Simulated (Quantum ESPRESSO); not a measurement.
Input of a Quantum ESPRESSO 7.5 run:

File pw.in:

```
&CONTROL
  calculation = 'scf'
  prefix = 'pwscf'
  outdir = './tmp'
  pseudo_dir = './pseudo'
  tprnfor = .true.
  tstress = .true.
  disk_io = 'low'
/
&SYSTEM
  ibrav = 0
  A = 4.2921
  nat = 4
  ntyp = 2
  ecutwfc = 55
  ecutrho = 440
  nbnd = 27
  input_dft = 'XC-000I-000I-120L-135L-000I-000I'
  occupations = 'smearing'
  smearing = 'fd'
  degauss = 0.00367493
  nspin = 2
  starting_magnetization(1) = 0.0417
  starting_magnetization(2) = 0
/
&ELECTRONS
  conv_thr = 8d-10
  electron_maxstep = 120
  mixing_beta = 0.3
/
ATOMIC_SPECIES
Yb   173.0540 Yb.paw.z_24.atompaw.wentzcovitch.v1.2.upf
Al    26.9815 Al.pbe-n-kjpaw_psl.1.0.0.UPF
CELL_PARAMETERS alat
   1.0000000000    0.0000000000    0.0000000000
   0.0000000000    1.0000000000    0.0000000000
   0.0000000000    0.0000000000    1.0000000000
ATOMIC_POSITIONS alat
Yb     0.0000000000    0.0000000000    0.0000000000
Al     0.5000000000    0.0000000000    0.5000000000
Al     0.5000000000    0.5000000000    0.0000000000
Al     0.0000000000    0.5000000000    0.5000000000
K_POINTS automatic
6 6 6 0 0 0
```

Contents of pp_density.in:

```
&INPUTPP
  prefix = 'pwscf'
  outdir = './tmp'
  filplot = 'density.dat'
  plot_num = 0
/
&PLOT
  nfile = 1
  filepp(1) = 'density.dat'
  iflag = 3
  output_format = 6
  fileout = 'density.cube'
/
```

File pp_potential.in:

```
&INPUTPP
  prefix = 'pwscf'
  outdir = './tmp'
  filplot = 'potential.dat'
  plot_num = 11
/
&PLOT
  nfile = 1
  filepp(1) = 'potential.dat'
  iflag = 3
  output_format = 6
  fileout = 'potential.cube'
/
```

File pp_spin.in:

```
&INPUTPP
  prefix = 'pwscf'
  outdir = './tmp'
  filplot = 'spin.dat'
  plot_num = 6
/
&PLOT
  nfile = 1
  filepp(1) = 'spin.dat'
  iflag = 3
  output_format = 6
  fileout = 'spin.cube'
/
```

The input bands.in:

```
&CONTROL
  calculation = 'bands'
  prefix = 'pwscf'
  outdir = './tmp'
  pseudo_dir = './pseudo'
  disk_io = 'low'
  verbosity = 'high'
/
&SYSTEM
  ibrav = 0
  A = 4.2921
  nat = 4
  ntyp = 2
  ecutwfc = 55
  ecutrho = 440
  nbnd = 27
  input_dft = 'XC-000I-000I-120L-135L-000I-000I'
  occupations = 'smearing'
  smearing = 'fd'
  degauss = 0.00367493
  nspin = 2
  starting_magnetization(1) = 0.0417
  starting_magnetization(2) = 0
/
&ELECTRONS
  conv_thr = 1d-08
  electron_maxstep = 120
  mixing_beta = 0.3
  diago_full_acc = .true.
/
ATOMIC_SPECIES
Yb   173.0540 Yb.paw.z_24.atompaw.wentzcovitch.v1.2.upf
Al    26.9815 Al.pbe-n-kjpaw_psl.1.0.0.UPF
CELL_PARAMETERS alat
   1.0000000000    0.0000000000    0.0000000000
   0.0000000000    1.0000000000    0.0000000000
   0.0000000000    0.0000000000    1.0000000000
ATOMIC_POSITIONS alat
Yb     0.0000000000    0.0000000000    0.0000000000
Al     0.5000000000    0.0000000000    0.5000000000
Al     0.5000000000    0.5000000000    0.0000000000
Al     0.0000000000    0.5000000000    0.5000000000
K_POINTS crystal
60
 0.0000000000  0.0000000000  0.0000000000 1
 0.0000000000  0.0714285714  0.0000000000 1
 0.0000000000  0.1428571429  0.0000000000 1
 0.0000000000  0.2142857143  0.0000000000 1
 0.0000000000  0.2857142857  0.0000000000 1
 0.0000000000  0.3571428571  0.0000000000 1
 0.0000000000  0.4285714286  0.0000000000 1
 0.0000000000  0.5000000000  0.0000000000 1
 0.0714285714  0.5000000000  0.0000000000 1
 0.1428571429  0.5000000000  0.0000000000 1
 0.2142857143  0.5000000000  0.0000000000 1
 0.2857142857  0.5000000000  0.0000000000 1
 0.3571428571  0.5000000000  0.0000000000 1
 0.4285714286  0.5000000000  0.0000000000 1
 0.5000000000  0.5000000000  0.0000000000 1
 0.4545454545  0.4545454545  0.0000000000 1
 0.4090909091  0.4090909091  0.0000000000 1
 0.3636363636  0.3636363636  0.0000000000 1
 0.3181818182  0.3181818182  0.0000000000 1
 0.2727272727  0.2727272727  0.0000000000 1
 0.2272727273  0.2272727273  0.0000000000 1
 0.1818181818  0.1818181818  0.0000000000 1
 0.1363636364  0.1363636364  0.0000000000 1
 0.0909090909  0.0909090909  0.0000000000 1
 0.0454545455  0.0454545455  0.0000000000 1
 0.0000000000  0.0000000000  0.0000000000 1
 0.0357142857  0.0357142857  0.0357142857 1
 0.0714285714  0.0714285714  0.0714285714 1
 0.1071428571  0.1071428571  0.1071428571 1
 0.1428571429  0.1428571429  0.1428571429 1
 0.1785714286  0.1785714286  0.1785714286 1
 0.2142857143  0.2142857143  0.2142857143 1
 0.2500000000  0.2500000000  0.2500000000 1
 0.2857142857  0.2857142857  0.2857142857 1
 0.3214285714  0.3214285714  0.3214285714 1
 0.3571428571  0.3571428571  0.3571428571 1
 0.3928571429  0.3928571429  0.3928571429 1
 0.4285714286  0.4285714286  0.4285714286 1
 0.4642857143  0.4642857143  0.4642857143 1
 0.5000000000  0.5000000000  0.5000000000 1
 0.4545454545  0.5000000000  0.4545454545 1
 0.4090909091  0.5000000000  0.4090909091 1
 0.3636363636  0.5000000000  0.3636363636 1
 0.3181818182  0.5000000000  0.3181818182 1
 0.2727272727  0.5000000000  0.2727272727 1
 0.2272727273  0.5000000000  0.2272727273 1
 0.1818181818  0.5000000000  0.1818181818 1
 0.1363636364  0.5000000000  0.1363636364 1
 0.0909090909  0.5000000000  0.0909090909 1
 0.0454545455  0.5000000000  0.0454545455 1
 0.0000000000  0.5000000000  0.0000000000 1
 0.5000000000  0.5000000000  0.0000000000 1
 0.5000000000  0.5000000000  0.0625000000 1
 0.5000000000  0.5000000000  0.1250000000 1
 0.5000000000  0.5000000000  0.1875000000 1
 0.5000000000  0.5000000000  0.2500000000 1
 0.5000000000  0.5000000000  0.3125000000 1
 0.5000000000  0.5000000000  0.3750000000 1
 0.5000000000  0.5000000000  0.4375000000 1
 0.5000000000  0.5000000000  0.5000000000 1
```

Potentials or basis: SSSP 1.3 efficiency PBE.

Launch:

```sh
$ OMP_NUM_THREADS=1 pw.x -in pw.in > pw.out
$ OMP_NUM_THREADS=1 pp.x -in pp_density.in > pp_density.out
$ OMP_NUM_THREADS=1 pp.x -in pp_potential.in > pp_potential.out
$ OMP_NUM_THREADS=1 pp.x -in pp_spin.in > pp_spin.out
$ OMP_NUM_THREADS=1 pw.x -in bands.in > bands.out
```

(1) Predict the absolute moment.

(2) What does it give for the net moment?

(3) What does it give for the pressure?

(4) What does it give for the band gap on the k mesh?

## Answers

(1) 0.00 μB per cell.

(2) 0.00 μB per cell.

(3) -5.6 GPa.

(4) none (metal or under the smearing width).

Caveat: the potentials were made for another functional, which shifts forces and pressure; some levels on the path didn't converge; spin-orbit coupling is left out, which moves the levels of the heavy elements; without U or exact exchange the f levels are misplaced, which can shift volumes.

Timing: the AM05 band structure behind this (4 atoms in its input) took 6.6 min on one thread of AMD EPYC 7B13 (Zen 3). The host was shared, so the time is rough.
